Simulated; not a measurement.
# AgB2: a shear that moves c along a

An exercise on one series of results from a longer session: the logs are not shown, and one member is left open.

Computed with an electronic-structure code (DFT PBEsol, scalar-relativistic, plane waves, PAW, unless a step's input says otherwise).

3 further runs of the same task are left out: 3 set aside as unsound or not needed.

### Starting point

It takes space group P6/mmm (No. 191, hexagonal). Conventional cell: a = 3.006 Å, b = 3.006 Å, c = 3.948 Å, α = 90.00°, β = 90.00°, γ = 120.00°. Around Ag (site symmetry 6/mmm) lie 12 B at 2.63 Å and 6 Ag at 3.01 Å. Around B (site symmetry -6m2) lie 3 B at 1.74 Å.

As a file:

```
CELL_PARAMETERS angstrom
3.00598 0.00000 0.00000
-1.50299 2.60325 0.00000
0.00000 0.00000 3.94848
ATOMIC_POSITIONS crystal
Ag 0.00000 0.00000 0.00000
B 0.33333 0.66667 0.50000
B 0.66667 0.33333 0.50000
```

This cell was relaxed beforehand with the same method: volume 10.30 Å³/atom, gap on the mesh none (metal).

The unstrained cell was computed beforehand with the same settings: E(σ→0) = -7826.0169 eV for 3 atoms, gap none (metal).

The first run:

Input file input.yaml:

```yaml
crystal:
  lattice:
    - [3.0059770813, 0.0, 0.0]
    - [-1.5029885406, 2.6032525156, 0.0]
    - [0.0394847915, 0.0, 3.9484791452]
  atoms:
    - { symbol: Ag, position: [0.0, 0.0, 0.0] }
    - { symbol: B, position: [0.3333333333, 0.6666666667, 0.5] }
    - { symbol: B, position: [0.6666666667, 0.3333333333, 0.5] }
basis:
  ecutwfc: 420
kpoints:
  mp_grid: { grid: [18, 18, 14] }
hamiltonian:
  xc: pbesol
scf:
  occupations: { method: gaussian, width: 0.1 }
output:
  forces: true
  stress: true
  eigenvalues: true
relax:
  adjacent_minimum: "off"
  f_tol: 0.008
  max_steps: 40
```

Command:

```bash
$ dft run input.yaml --threads 1 --pin off --max-ram 2560MiB --backend cpu --events-out ev --progress --plain --runs-dir out
```

Among the steps run: At +1.0 %; Strain +2.0 %; At +3.0 %; Strain +4.0 %; The cell strained by +6.0 %.

One table of the session follows, with a row left open; its other results are not shown here.

Lengths are those of the vectors of the cell that was run; stresses in GPa:

```
strain (%)  ΔE (meV/atom)
      +0.0            0.0
      +1.0              ?
      +2.0           -0.3
      +3.0           -0.6
      +4.0           -1.0
      +6.0           -1.8
```

Estimate the missing values for strain (%) = +1.0.

Worked estimate for «ΔE (meV/atom)». A straight line through the neighbours (0.0, 0.0) and (2.0, -0.3) gives 0.0 + (-0.3 − 0.0) × (1.0 − 0.0) / (2.0 − 0.0) = -0.1; a parabola fitted to 3 rows on both sides gives -0.1.

As computed: ΔE (meV/atom): -0.1. In «ΔE (meV/atom)» the line misses by 0.0 and the parabola by 0.0.

ΔE is over the unstrained cell. Stress in GPa, positive in compression, on the Cartesian axes of the input. 

Caveats from the session: Warnings in the runs' records: stress scf threshold loose.

Wall time of the runs with 3 atoms in the input: PBEsol single point, 7.9 s on one thread of Arm Neoverse V1; PBEsol cell relaxation, 21 s on one thread of Arm Neoverse V1; PBEsol relaxation (5 runs), 53 to 79 s each on one thread of Arm Neoverse V2. The times give a sense of scale, and aren't a controlled comparison. The hosts were shared, so the times are rough. The program was a development build.
